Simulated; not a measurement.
# RhPb (P6/mmm): other levels of theory at one geometry

One table from this session's results is given with a row withheld; the runs are named, their logs left out.

Computed with an electronic-structure code (DFT at several levels, plane waves, PAW, unless a step's input says otherwise).

1 further run of the same task is left out (it didn't finish). Runs told in other sessions of the task aren't counted.

**Starting point**

The structure is hexagonal, space group P6/mmm (No. 191). Conventional cell: a = 5.756 Å, b = 5.756 Å, c = 4.514 Å, α = 90.00°, β = 90.00°, γ = 120.00°. Around Rh (site symmetry mmm) lie 6 Pb at 2.80 to 2.88 Å and 4 Rh at 2.88 Å. Pb (site symmetry -6m2) is surrounded by 6 Rh at 2.80 Å. Pb (site symmetry 6/mmm) is surrounded by 6 Rh at 2.88 Å.

As a file:

```cif
data_structure
_symmetry_space_group_name_H-M 'P6/mmm'
_symmetry_Int_Tables_number 191
_cell_length_a 5.7557
_cell_length_b 5.7557
_cell_length_c 4.5142
_cell_angle_alpha 90.000
_cell_angle_beta 90.000
_cell_angle_gamma 120.000
_cell_volume 129.51
loop_
_atom_site_label
_atom_site_type_symbol
_atom_site_symmetry_multiplicity
_atom_site_Wyckoff_symbol
_atom_site_fract_x
_atom_site_fract_y
_atom_site_fract_z
_atom_site_occupancy
Rh1 Rh 3 f 0.50000 0.00000 0.00000 1
Pb1 Pb 2 d 0.33333 0.66667 0.50000 1
Pb2 Pb 1 a 0.00000 0.00000 0.00000 1
```

An earlier run at PBE left this cell at 21.586 Å³/atom and -0.01 GPa (6×6×6 mesh), a metal on this mesh.

Levels to run: PBE+SOC; r²SCAN; PBEsol; LDA. Hardware: 4 threads of Arm Neoverse V2, shared host.

The first run:

File input.yaml:

```yaml
crystal:
  lattice:
    - [5.7557396413, 0.0, 0.0]
    - [-2.8778698206, 4.9846167469, 0.0]
    - [0.0, 0.0, 4.514237309]
  atoms:
    - { symbol: Rh, position: [0.5, 0.0, 0.0] }
    - { symbol: Rh, position: [0.5, 0.5, 0.0] }
    - { symbol: Rh, position: [0.0, 0.5, 0.0] }
    - { symbol: Pb, position: [0.3333333333, 0.6666666667, 0.5] }
    - { symbol: Pb, position: [0.6666666667, 0.3333333333, 0.5] }
    - { symbol: Pb, position: [0.0, 0.0, 0.0] }
basis:
  ecutwfc: 420
  ecutrho_ratio: 4
kpoints:
  mp_grid: { grid: [6, 6, 6] }
hamiltonian:
  xc: pbe
scf:
  occupations: { method: gaussian, width: 0.05 }
output:
  forces: true
  stress: true
  eigenvalues: true
  populations: true
  dos: { projected: true, de: 0.02 }
  write_density: true
  write_potential: true
  elf: true
  volumetric_format: npy
magnetization:
  noncollinear: true
  spin_orbit: true
```

Run with:

```
$ dft run input.yaml --threads 4 --pin off --max-ram 7168MiB --backend cpu --events-out ev --progress --plain --runs-dir out
```

Among the steps run: PBE+SOC; r²SCAN; PBEsol; LDA.

One of the session's tables, all rows but one given; the rest of the session is left out.

```
  level  pressure (GPa)
    PBE             0.0
    LDA            -8.5
 PBEsol               ?
PBE+SOC            -0.4
 r²SCAN            -3.4
```

**Question.** Estimate the row for PBEsol.

**Answer.** pressure (GPa): -5.5. In the column «pressure (GPa)» it lies between LDA (-8.5) and r²SCAN (-3.4).

The pressure runs from -8.5 GPa (LDA) to 0.0 GPa (PBE); a negative pressure means that level wants a smaller cell, a positive one a larger cell. Total energies of different levels have different zeros and can't be compared.

Wall-clock times with 6 atoms in the input: LDA single point, 3.9 s; PBEsol single point, 4 s; r2SCAN single point, 8.7 s; PBE single point, 29 s; PBE single point with spin-orbit coupling, 40 s. They ran on 4 threads of Arm Neoverse V2. This isn't a like-for-like benchmark. The machines were shared, and the program was a development build.
